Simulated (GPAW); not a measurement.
Sr:

```
CELL_PARAMETERS angstrom
0.00000 3.04235 3.04235
3.04235 0.00000 3.04235
3.04235 3.04235 0.00000
ATOMIC_POSITIONS crystal
Sr 0.00000 0.00000 0.00000
```

| Item | Value |
| --- | --- |
| Program | GPAW 26.7.0 |
| Task | relaxation of cell and atoms |
| Functional | PBEsol |
| Dispersion | D3(BJ)+ATM |
| Potentials or basis | PAW data sets generated in the run's folder for this functional |
| Cutoff | 600 eV |
| Basis | pw |
| k mesh | 8 × 8 × 8 |
| Occupations | fermi-dirac, width 0.05 eV |
| Spin | no spin polarisation |

At the start: pressure -1.5 GPa; volume 56.32 Å³/atom.

How do energy, volume and symmetry change on relaxing?

Over 4 steps the energy falls by 37.9 meV/atom and the volume is 49.15 Å³/atom (-12.7 %); space group Fm-3m (No. 225, to 0.05 Å).

Step by step:
```tsv
step	energy change (eV)	largest force (eV/Å)	pressure (GPa)	volume (Å³)
1	0.0000	0.0000	-1.48	56.32
2	-0.0109	0.0000	-1.29	55.08
3	-0.0375	0.0000	0.19	48.41
4	-0.0379	0.0000	-0.02	49.15
```

Final structure:
```yaml
crystal:
  lattice:
    - [0.00000, 2.90727, 2.90727]
    - [2.90727, 0.00000, 2.90727]
    - [2.90727, 2.90727, 0.00000]
  atoms:
    - { symbol: Sr, position: [0.00000, 0.00000, 0.00000] }
```

Caveat: the real-space grid changes only in steps as the cell moves; pairwise dispersion overbinds metals, which lowers pressure and volume.

Cost: the GPAW run behind this needed 41 s on one thread of Intel Xeon Platinum 8259CL (Skylake/Cascade Lake). The host was shared with other jobs.
